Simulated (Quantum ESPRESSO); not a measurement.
# MoPt (P1) in Quantum ESPRESSO: reference runs

How does MoPt come out in PBE? The cell is run as given.

All numbers are computed with Quantum ESPRESSO 7.5; they aren't measurements. Logs are shortened: lines on timing, memory, paths and dates and some standing lists are left out, and cuts for length are marked.

### Step 1. The structure

The typed cell holds 4 atoms: a = 2.875 Å, b = 4.665 Å, c = 4.722 Å, α = 91.56°, β = 79.29°, γ = 99.40°.

The cell comes from a database or a generator and needn't be the stable form of this composition.

### Step 2. Single point, PBE

pw.in

```
&CONTROL
  calculation = 'scf'
  prefix = 'pwscf'
  outdir = './tmp'
  pseudo_dir = './pseudo'
  tprnfor = .true.
  tstress = .true.
  disk_io = 'low'
/
&SYSTEM
  ibrav = 0
  nat = 4
  ntyp = 2
  ecutwfc = 60
  ecutrho = 440
  nbnd = 40
  occupations = 'smearing'
  smearing = 'fd'
  degauss = 0.00367493
/
&ELECTRONS
  conv_thr = 8d-10
  electron_maxstep = 120
  mixing_beta = 0.5
/
ATOMIC_SPECIES
Mo    95.9500 Mo_ONCV_PBE-1.0.oncvpsp.upf
Pt   195.0840 pt_pbe_v1.4.uspp.F.UPF
CELL_PARAMETERS angstrom
  -2.8530437500   -0.2605267600    0.2360085300
   0.3786783500    0.0441665900   -4.6497957400
  -0.4512455900   -4.6997968900    0.0476773100
ATOMIC_POSITIONS crystal
Mo     0.9952255200    0.0006654300    0.3318601700
Mo     0.5012330200    0.9979525100    0.8364068000
Pt     0.5016290100    0.4993969700    0.1653749000
Pt     0.0019124500    0.5019850900    0.6663581200
K_POINTS automatic
10 6 6 0 0 0
```

pp_density.in

```
&INPUTPP
  prefix = 'pwscf'
  outdir = './tmp'
  filplot = 'density.dat'
  plot_num = 0
/
&PLOT
  nfile = 1
  filepp(1) = 'density.dat'
  iflag = 3
  output_format = 6
  fileout = 'density.cube'
/
```

pp_potential.in

```
&INPUTPP
  prefix = 'pwscf'
  outdir = './tmp'
  filplot = 'potential.dat'
  plot_num = 11
/
&PLOT
  nfile = 1
  filepp(1) = 'potential.dat'
  iflag = 3
  output_format = 6
  fileout = 'potential.cube'
/
```

Potentials or basis: SSSP 1.3 efficiency PBE.

Launch:

```bash
$ OMP_NUM_THREADS=1 pw.x -in pw.in > pw.out
$ OMP_NUM_THREADS=1 pp.x -in pp_density.in > pp_density.out
$ OMP_NUM_THREADS=1 pp.x -in pp_potential.in > pp_potential.out
```

pw.out:

```text
This program is part of the open-source Quantum ESPRESSO suite
     for quantum simulation of materials; please cite
[... 6 lines left out ...]
     --------------------
     sticks:   dense  smooth     PW     G-vecs:    dense   smooth      PW
     Sum        1651     907    277                64541    26031    4387

     Using Slab Decomposition

     bravais-lattice index     =            0
     lattice parameter (alat)  =       5.4322  a.u.
     unit-cell volume          =     414.2436 (a.u.)^3
     number of atoms/cell      =            4
     number of atomic types    =            2
     number of electrons       =        60.00
     number of Kohn-Sham states=           40
     kinetic-energy cutoff     =      60.0000  Ry
     charge density cutoff     =     440.0000  Ry
     scf convergence threshold =      8.0E-10
     mixing beta               =       0.5000
     number of iterations used =            8  plain     mixing
     Exchange-correlation=  SLA  PW   PBX  PBC
                           (   1   4   3   4   0   0   0)

     celldm(1)=   5.432242  celldm(2)=   0.000000  celldm(3)=   0.000000
     celldm(4)=   0.000000  celldm(5)=   0.000000  celldm(6)=   0.000000

     crystal axes: (cart. coord. in units of alat)
               a(1) = (  -0.992495  -0.090630   0.082101 )
               a(2) = (   0.131732   0.015364  -1.617535 )
               a(3) = (  -0.156976  -1.634929   0.016586 )

     reciprocal axes: (cart. coord. in units 2 pi/alat)
               b(1) = ( -1.023274  0.097413 -0.082410 )
               b(2) = ( -0.051361 -0.001383 -0.622421 )
               b(3) = (  0.056241 -0.617060 -0.001281 )

     PseudoPot. # 1 for Mo read from file:
     Mo_ONCV_PBE-1.0.oncvpsp.upf
     Pseudo is Norm-conserving, Zval = 14.0
     Generated using ONCVPSP code by D. R. Hamann
     Using radial grid of 1526 points,  6 beta functions with:
                l(1) =   0
                l(2) =   0
                l(3) =   1
                l(4) =   1
                l(5) =   2
                l(6) =   2

     PseudoPot. # 2 for Pt read from file:
     pt_pbe_v1.4.uspp.F.UPF
     Pseudo is Ultrasoft + core correction, Zval = 16.0
     Generated by new atomic code, or converted to UPF format
     Using radial grid of  985 points,  6 beta functions with:
                l(1) =   0
                l(2) =   0
                l(3) =   1
                l(4) =   1
                l(5) =   2
                l(6) =   2
     Q(r) pseudized with  8 coefficients,  rinner =    1.300   1.300   1.300
                                                       1.300   1.300

     atomic species   valence    mass     pseudopotential
     Mo               14.00    95.95000     Mo( 1.00)
     Pt               16.00   195.08400     Pt( 1.00)

     No symmetry found

   Cartesian axes

     site n.     atom                  positions (alat units)
         1        Mo     tau(   1) = (  -1.0397624  -0.6327548   0.0861366  )
         2        Mo     tau(   2) = (  -0.4973048  -1.3975594  -1.5591989  )
         3        Pt     tau(   3) = (  -0.4580376  -0.3081659  -0.7638650  )
         4        Pt     tau(   4) = (  -0.0403729  -1.0819087  -0.8007694  )

     number of k points=   184  Fermi-Dirac smearing, width (Ry)=  0.0037

     Number of k-points >= 100: set verbosity='high' to print them.

     Dense  grid:    64541 G-vectors     FFT dimensions: (  40,  60,  60)

     Smooth grid:    26031 G-vectors     FFT dimensions: (  27,  45,  45)

     Initial potential from superposition of free atoms

     starting charge      58.9980, renormalised to      60.0000

     negative rho (up, down):  3.731E-01 0.000E+00
     Starting wfcs are   44 randomized atomic wfcs

     Self-consistent Calculation

     iteration #  1     ecut=    60.00 Ry     beta= 0.50
     Davidson diagonalization with overlap
     ethr =  1.00E-02,  avg # of iterations =  3.4

     negative rho (up, down):  3.413E-01 0.000E+00

     total energy              =    -690.90037304 Ry
     estimated scf accuracy    <       8.17677064 Ry

     iteration #  2     ecut=    60.00 Ry     beta= 0.50
     Davidson diagonalization with overlap
     ethr =  1.00E-02,  avg # of iterations =  2.9

     negative rho (up, down):  3.493E-01 0.000E+00

     total energy              =    -693.31800611 Ry
     estimated scf accuracy    <      28.31738605 Ry

     iteration #  3     ecut=    60.00 Ry     beta= 0.50
     Davidson diagonalization with overlap
     ethr =  1.00E-02,  avg # of iterations =  2.3

     negative rho (up, down):  3.525E-01 0.000E+00

     total energy              =    -695.35974140 Ry
     estimated scf accuracy    <       1.87682059 Ry

     iteration #  4     ecut=    60.00 Ry     beta= 0.50
     Davidson diagonalization with overlap
     ethr =  3.13E-03,  avg # of iterations =  2.8

     negative rho (up, down):  3.505E-01 0.000E+00

     total energy              =    -695.63245237 Ry
     estimated scf accuracy    <       0.06341561 Ry

     iteration #  5     ecut=    60.00 Ry     beta= 0.50
     Davidson diagonalization with overlap
     ethr =  1.06E-04,  avg # of iterations =  5.3

     negative rho (up, down):  3.508E-01 0.000E+00

     total energy              =    -695.63826178 Ry
     estimated scf accuracy    <       0.00386277 Ry

     iteration #  6     ecut=    60.00 Ry     beta= 0.50
     Davidson diagonalization with overlap
     ethr =  6.44E-06,  avg # of iterations =  3.8

     negative rho (up, down):  3.510E-01 0.000E+00

     total energy              =    -695.63936718 Ry
     estimated scf accuracy    <       0.01208020 Ry

     iteration #  7     ecut=    60.00 Ry     beta= 0.50
     Davidson diagonalization with overlap
     ethr =  6.44E-06,  avg # of iterations =  1.1

     negative rho (up, down):  3.510E-01 0.000E+00

     total energy              =    -695.63940836 Ry
     estimated scf accuracy    <       0.00542965 Ry

     iteration #  8     ecut=    60.00 Ry     beta= 0.50
     Davidson diagonalization with overlap
     ethr =  6.44E-06,  avg # of iterations =  1.0

     negative rho (up, down):  3.510E-01 0.000E+00

     total energy              =    -695.63943852 Ry
     estimated scf accuracy    <       0.00100103 Ry

     iteration #  9     ecut=    60.00 Ry     beta= 0.50
     Davidson diagonalization with overlap
     ethr =  1.67E-06,  avg # of iterations =  1.5

     negative rho (up, down):  3.510E-01 0.000E+00

     total energy              =    -695.63955217 Ry
     estimated scf accuracy    <       0.00002423 Ry

     iteration # 10     ecut=    60.00 Ry     beta= 0.50
     Davidson diagonalization with overlap
     ethr =  4.04E-08,  avg # of iterations =  2.1

     negative rho (up, down):  3.510E-01 0.000E+00

     total energy              =    -695.63955508 Ry
     estimated scf accuracy    <       0.00000206 Ry

     iteration # 11     ecut=    60.00 Ry     beta= 0.50
     Davidson diagonalization with overlap
     ethr =  3.44E-09,  avg # of iterations =  2.0

     negative rho (up, down):  3.510E-01 0.000E+00

     total energy              =    -695.63955531 Ry
     estimated scf accuracy    <       0.00000427 Ry

     iteration # 12     ecut=    60.00 Ry     beta= 0.50
     Davidson diagonalization with overlap
     ethr =  3.44E-09,  avg # of iterations =  1.0

     negative rho (up, down):  3.511E-01 0.000E+00

     total energy              =    -695.63955577 Ry
     estimated scf accuracy    <       0.00000002 Ry

     iteration # 13     ecut=    60.00 Ry     beta= 0.50
     Davidson diagonalization with overlap
     ethr =  3.47E-11,  avg # of iterations =  3.0

     negative rho (up, down):  3.511E-01 0.000E+00

     total energy              =    -695.63955577 Ry
     estimated scf accuracy    <          1.5E-09 Ry

     iteration # 14     ecut=    60.00 Ry     beta= 0.50
     Davidson diagonalization with overlap
     ethr =  2.58E-12,  avg # of iterations =  2.5

     negative rho (up, down):  3.511E-01 0.000E+00

     End of self-consistent calculation

     Number of k-points >= 100: set verbosity='high' to print the bands.

     the Fermi energy is    22.0863 ev

!    total energy              =    -695.63955577 Ry
     estimated scf accuracy    <          3.5E-10 Ry
     smearing contrib. (-TS)   =      -0.00203842 Ry
     internal energy E=F+TS    =    -695.63751736 Ry

     The total energy is F=E-TS. E is the sum of the following terms:
     one-electron contribution =     -87.97438030 Ry
     hartree contribution      =      89.53723465 Ry
     xc contribution           =    -145.28540870 Ry
     ewald contribution        =    -551.91496301 Ry

     convergence has been achieved in  14 iterations

     negative rho (up, down):  3.511E-01 0.000E+00

     Forces acting on atoms (cartesian axes, Ry/au):

     atom    1 type  1   force =     0.00881041   -0.02018744    0.02515015
     atom    2 type  1   force =     0.00909755   -0.00557566    0.02552044
     atom    3 type  2   force =    -0.00874858    0.00954357   -0.02504963
     atom    4 type  2   force =    -0.00915938    0.01621953   -0.02562096

     Total force =     0.060674     Total SCF correction =     0.000149

     Computing stress (Cartesian axis) and pressure

     negative rho (up, down):  3.511E-01 0.000E+00
          total   stress  (Ry/bohr**3)                   (kbar)     P=      132.35
   0.00033777  -0.00143630   0.00096660           49.69     -211.29      142.19
  -0.00143630   0.00206469   0.00004285         -211.29      303.73        6.30
   0.00096660   0.00004285   0.00029657          142.19        6.30       43.63

=------------------------------------------------------------------------------=
   JOB DONE.
=------------------------------------------------------------------------------=
```

It took 5.6 min on 1 thread of Intel Xeon Platinum 8375C at 2.90GHz (Ice Lake), shared host; peak memory 0.62 GiB.

What came out:

| Quantity | Value |
| --- | --- |
| Free energy | -9464.6583 eV |
| Pressure | 13.2 GPa |
| Largest force | 0.860 eV/Å |
| Band gap on the k mesh | none (metal or under the smearing width) |

Forces on the atoms (eV/Å):
```
Mo   0.227 -0.519  0.647
Mo   0.234 -0.143  0.656
Pt  -0.225  0.245 -0.644
Pt  -0.235  0.417 -0.659
```

The run has no spin-orbit coupling, so splittings on Pt are missing.
